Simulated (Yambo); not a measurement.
# ZrSe2 (P-3m1) in Yambo: further runs

The runs below take ZrSe2 through optical spectrum by the Bethe-Salpeter equation, with PBE.

All numbers are computed with Yambo 5.3.0; they aren't measurements. Logs are shortened: lines on timing, memory, paths and dates and some standing lists are left out, and cuts for length are marked.

**Experimental background.**

From “Stress-Tuned Optical Transitions in Layered 1T-MX2 (M= Hf, Zr, Sn; X= S, Se) Crystals”, 2022, arxiv:2210.12074, for a bulk crystal of ZrSe2: band gap 1.2 eV (indirect).

How close the calculation comes is told below.

### Step 1. Starting point

Symmetry: P-3m1, No. 164, trigonal system. The conventional cell has a = 3.798 Å, b = 3.798 Å, c = 6.192 Å, α = 90.00°, β = 90.00°, γ = 120.00°. Zr (site symmetry -3m) has 6 Se at 2.68 Å as nearest neighbours. Around Se (site symmetry 3m) lie 3 Zr at 2.68 Å.

### Step 2. Optical spectrum by the Bethe-Salpeter equation, PBE

bse4.in

```
optics
bse
bss
rim_cut
RandQpts= 1000000
RandGvec= 50 RL
BSKmod= "HARTREE"
BSEmod= "retarded"
BSSmod= "h"
% BSEQptR
 1 | 1 |
%
% BSEBands
 20 | 25 |
%
BSENGexx= 20 Ry
% BEnRange
 0 | 20 | eV
%
% BDmRange
 0.1 | 0.1 | eV
%
BEnSteps= 200
% BLongDir
 1 | 0 | 0 |
%
BSEprop= "abs"
BSHayTrs= -0.02
```

scf.in

```
&CONTROL
  calculation = 'scf'
  prefix = 'pwscf'
  outdir = './tmp'
  pseudo_dir = './pseudo'
/
&SYSTEM
  ibrav = 0
  nat = 3
  ntyp = 2
  ecutwfc = 86
  nbnd = 31
  occupations = 'smearing'
  smearing = 'fd'
  degauss = 0.00367493
  force_symmorphic = .true.
/
&ELECTRONS
  conv_thr = 6d-10
  electron_maxstep = 120
  mixing_beta = 0.5
/
ATOMIC_SPECIES
Zr    91.2240 Zr.upf
Se    78.9710 Se.upf
CELL_PARAMETERS angstrom
   3.7980000000    0.0000000000    0.0000000000
  -1.8990000000    3.2891644836    0.0000000000
   0.0000000000    0.0000000000    6.1920000000
ATOMIC_POSITIONS crystal
Zr     0.0000000000    0.0000000000    0.0000000000
Se     0.6666666667    0.3333333333    0.7500000000
Se     0.3333333333    0.6666666667    0.2500000000
K_POINTS automatic
12 12 6 0 0 0
```

nscf.in

```
&CONTROL
  calculation = 'nscf'
  prefix = 'pwscf'
  outdir = './tmp'
  pseudo_dir = './pseudo'
/
&SYSTEM
  ibrav = 0
  nat = 3
  ntyp = 2
  ecutwfc = 86
  nbnd = 52
  occupations = 'fixed'
  force_symmorphic = .true.
/
&ELECTRONS
  conv_thr = 1d-08
  diago_full_acc = .true.
  diago_thr_init = 1d-06
/
ATOMIC_SPECIES
Zr    91.2240 Zr.upf
Se    78.9710 Se.upf
CELL_PARAMETERS angstrom
   3.7980000000    0.0000000000    0.0000000000
  -1.8990000000    3.2891644836    0.0000000000
   0.0000000000    0.0000000000    6.1920000000
ATOMIC_POSITIONS crystal
Zr     0.0000000000    0.0000000000    0.0000000000
Se     0.6666666667    0.3333333333    0.7500000000
Se     0.3333333333    0.6666666667    0.2500000000
K_POINTS automatic
6 6 4 0 0 0
```

Potentials or basis: PseudoDojo 0.4.1 SR PBE standard.

Command:

```bash
OMP_NUM_THREADS=1 pw.x -in scf.in > scf.out
OMP_NUM_THREADS=1 pw.x -in nscf.in > nscf.out
cd tmp/pwscf.save; p2y; mv SAVE ../..; cd ../..
OMP_NUM_THREADS=1 yambo
OMP_NUM_THREADS=1 yambo -F bse4.in -J bse4 -C bse4_out
```

Yambo's report:

```text
[... sections 02.01 to 02.04 as in the set-up run ...]

  [02.05] Energies & Occupations
  ==============================

  [X] === General ===
  [X] Electronic Temperature                        :  0.000000  0.000000 [eV K]
  [X] Bosonic    Temperature                        :  0.000000  0.000000 [eV K]
  [X] Finite Temperature mode                       : no
  [X] El. density                                   :  0.56883E+24 [cm-3]
  [X] Fermi Level                                   :  9.093510 [eV]

  [X] === Gaps and Widths ===
  [X] Conduction Band Min                           :  0.371959 [eV]
  [X] Valence Band Max                              :  0.000000 [eV]
  [X] Filled Bands                                  :  22
  [X] Empty Bands                                   :   23   52
  [X] Direct Gap                                    :  1.048965 [eV]
  [X] Direct Gap localized at k                     :  1
  [X] Indirect Gap                                  :  0.371959 [eV]
  [X] Indirect Gap between kpts                     :   1  12
  [X] Last valence band width                       :  2.025963 [eV]
  [X] 1st conduction band width                     :  1.386276 [eV]

 [03] Transferred momenta grid and indexing
 ==========================================

 IBZ Q-points                                      :  24
 BZ  Q-points                                      :  144

 K/Q-points units:
 rlu = crystal or reduced units; cc = cartesian coordinates; iku = interal k-units

 Q [ 1]         [rlu]:  0.000000  0.000000  0.000000
 Q [ 2]         [rlu]:  0.000000  0.000000  0.250000
 Q [ 3]         [rlu]:  0.000000  0.000000 -0.500000
 Q [ 4]         [rlu]: -0.13450E-16  0.16667       0.0000
 Q [ 5]         [rlu]: -0.13450E-16  0.16667      0.25000
 Q [ 6]         [rlu]: -0.13450E-16  0.16667     -0.50000
 Q [ 7]         [rlu]: -0.26899E-16  0.33333       0.0000
 Q [ 8]         [rlu]: -0.26899E-16  0.33333      0.25000
 Q [ 9]         [rlu]: -0.26899E-16  0.33333     -0.50000
 Q [10]         [rlu]:  0.40349E-16 -0.50000       0.0000
 Q [11]         [rlu]:  0.40349E-16 -0.50000      0.25000
 Q [12]         [rlu]:  0.40349E-16 -0.50000     -0.50000
 Q [13]         [rlu]:  0.166667  0.166667  0.000000
 Q [14]         [rlu]:  0.166667  0.166667  0.250000
 Q [15]         [rlu]:  0.166667  0.166667 -0.500000
 Q [16]         [rlu]:  0.166667  0.333333  0.000000
 Q [17]         [rlu]:  0.166667  0.333333  0.250000
 Q [18]         [rlu]:  0.166667  0.333333 -0.500000
 Q [19]         [rlu]:  0.333333  0.333333  0.000000
 Q [20]         [rlu]:  0.333333  0.333333  0.250000
 Q [21]         [rlu]:  0.333333  0.333333 -0.500000
 Q [22]         [rlu]: -0.13450E-16  0.16667     -0.25000
 Q [23]         [rlu]: -0.26899E-16  0.33333     -0.25000
 Q [24]         [rlu]: -0.166667  0.500000 -0.250000

 [04] Coloumb potential Random Integration (RIM)
 ===============================================

  [04.01] RIM initialization
  ==========================

  * Diagonal components only detected *

  8 x (sBL volume)        :  0.026400 [a.u.]
  sBZ random points       :  1000000
  Points outside the sBZ  :   7980387
  RL volume               :  0.475195 [a.u.]
  Integrated volume       :  0.476362 [a.u.]

  [04.02] RIM integrals
  =====================

  Gamma point sphere radius             :  0.054011 [a.u.]
  Points outside the sphere             :   800056
  [Int_sBZ(q=0) 1/q^2]*(Vol_sBZ)^(-1/3) =:  7.697758
                                 should be <:  7.795600
  [WR./bse4//ndb.RIM]-------------------------------------------------------------
   Brillouin Zone Q/K grids (IBZ/BZ)                :   24  144   24  144
   Coulomb cutoff potential                         : none
   Coulombian RL components                         :   55
   Coulombian diagonal components                   : yes
   RIM random points                                :  1000000
   RIM  RL volume             [a.u.]                :  0.476362
   Real RL volume             [a.u.]                :  0.475195
   Eps^-1 reference component                       : 0
   Eps^-1 components                                :  0.000000  0.000000  0.000000
   RIM anysotropy factor                            :  0.000000

  Summary of Coulomb integrals for non-metallic bands |Q|[au] RIM/Bare

  Q [1] 0.100000E-4 0.987449 * Q [2] 0.134243 0.993596
  Q [4] 0.168478 1.086908 * Q [5] 0.215421 1.048088
  Q [22] 0.215421 1.046873 * Q [3] 0.268485 1.006385
  Q [13] 0.291813 1.031475 * Q [6] 0.316969 1.013350
  Q [14] 0.321210 1.024576 * Q [7] 0.336957 1.023907
  Q [23] 0.362713 1.019337 * Q [8] 0.362713 1.019747
  Q [15] 0.396534 1.012798 * Q [9] 0.430841 1.011793
  Q [16] 0.445752 1.014772 * Q [24] 0.465527 1.012900
  Q [17] 0.465527 1.013283 * Q [10] 0.505435 1.012169
  Q [18] 0.520364 1.009605 * Q [11] 0.522959 1.011200
  Q [12] 0.572319 1.008774 * Q [19] 0.583626 1.009660
  Q [20] 0.598866 1.009142 * Q [21] 0.642420 1.007524

 [05] Dipoles
 ============

  [05.01] Setup: observables and procedures
  =========================================

  [WARNING] [x,Vnl] slows the Dipoles computation. To neglect it rename the ns.kb_pp file
  [WF-Oscillators/G space/Transverse up loader] Normalization (few states)  min/max  :  0.55857E-15   1.0000

  [WR./bse4//ndb.dipoles]---------------------------------------------------------
   Brillouin Zone Q/K grids (IBZ/BZ)                :   24  144   24  144
   RL vectors                                       :   8581 [WF]
   Fragmentation                                    : yes
   Electronic Temperature                           :  0.000000 [K]
   Bosonic    Temperature                           :  0.000000 [K]
   DIP band range                                   :  20  25
   DIP band range limits                            :  22  23
   DIP e/h energy range                             : -1.000000 -1.000000 [eV]
   RL vectors in the sum                            :   8581
   [r,Vnl] included                                 : yes
   Bands ordered                                    : yes
   Direct v evaluation                              : no
   Approach used                                    : G-space v
   Dipoles computed                                 : R V P [G-space]
   Wavefunctions                                    : Perdew, Burke & Ernzerhof(X)+Perdew, Burke & Ernzerhof(C)

  [WARNING] [r,Vnl^pseudo] included in position and velocity dipoles.

  [WARNING] In case H contains other non local terms, these are neglected

 [06] Bethe Salpeter Equation driver
 ===================================

  [06.01] Bethe Salpeter Equation @q1
  ===================================

   [06.01.01] Transition pre-analysis @q1
   ======================================

   [06.01.02] Transition Groups build-up @q1
   =========================================

   [BSK] Transition groups (total):  24
   [BSK] Size (resonant):  1296
   [BSK]         (total):  1296
   [BSK] N. of matrices :  1

   [06.01.03] Loading Dipoles @q1
   ==============================

   [06.01.04] Independent Particles properties @q1
   ===============================================

   [06.01.05] BSE Kernel @q1 (Resonant EXCHANGE)
   =============================================

   [BSE] Exchange components :   809

   [06.01.06] Main kernel loop
   ===========================

   [WR./bse4//ndb.BS_Q1_CPU_0]-----------------------------------------------------
    Brillouin Zone Q/K grids (IBZ/BZ)                :   24  144   24  144
    RL vectors                                       :   8581 [WF]
    Coulomb cutoff potential                         : none
    Parallel CPUs
    Parallel Roles
    Fragmentation                                    : no
    BS kernel          wavefunctions                 : Perdew, Burke & Ernzerhof(X)+Perdew, Burke & Ernzerhof(C)
    Static diel. fun.  energies                      : Perdew, Burke & Ernzerhof(X)+Perdew, Burke & Ernzerhof(C)
    wavefunctions                                    : Perdew, Burke & Ernzerhof(X)+Perdew, Burke & Ernzerhof(C)
    [K] Identifier                                   :   5720
    [K] Dimension                                    :  1296
    [K] Bands                                        :  20  25
    [K] Exchange                                     : yes [res]
    [K] Correlation                                  : no [res]
    [K] Kernel`s coupling                            : no
    [K] Exchange                                     : no [cpl]
    [K] Correlation                                  : no [cpl]
    [K] W interaction is bare                        : no
    [K] ALDA kernel in R-space                       : no
    [K] RL vectors                                   :   809 [exchange]
    [K] E/h energy range                             : -1.000000 -1.000000 [eV]
    [K] Coupling range                               :  100.0000  100.0000 [o/o]
    [K] Kernel long-range exchange                   : BAR

  [06.02] BSE solver(s) @q1
  =========================

  [06.03] Haydock Solver in the optics basis @q1 using the hermitian scheme
  =========================================================================

  Accuracy (requested)      : -0.020000 [o/o]
  Accuracy (reached)        :  0.016868 [o/o]
  Iterations                :   50
```

Run time: 7.6 min. Hardware: 1 thread of Arm Neoverse V2, shared host; peak memory 0.28 GiB.

What came out:

```yaml
Band_gap_on_the_k_mesh_mean-field_level: 0.37 eV, indirect (least direct gap 1.05 eV)
```

Dielectric function (along the field direction of the input):
| energy (eV) | real part | imaginary part |
| --- | --- | --- |
| 0.30 | 17.62 | 0.40 |
| 1.31 | 13.70 | 16.42 |
| 2.31 | -16.72 | 8.47 |
| 3.32 | -0.53 | 3.63 |
| 4.42 | -3.94 | 3.03 |
| 5.43 | -3.79 | 0.94 |
| 6.43 | -1.35 | 0.11 |
| 7.54 | -0.52 | 0.05 |
| 8.54 | -0.12 | 0.03 |
| 9.55 | 0.14 | 0.02 |
| 10.65 | 0.32 | 0.01 |
| 11.66 | 0.44 | 0.01 |
| 12.66 | 0.53 | 0.01 |
| 13.77 | 0.61 | 0.01 |
| 14.77 | 0.66 | 0.00 |
| 15.78 | 0.71 | 0.00 |
| 16.88 | 0.74 | 0.00 |
| 17.89 | 0.77 | 0.00 |
| 18.89 | 0.80 | 0.00 |
| 20.00 | 0.82 | 0.00 |

Caveat: spectra need much finer meshes, so this one isn't converged.

(Continued in part 2 of 2.)
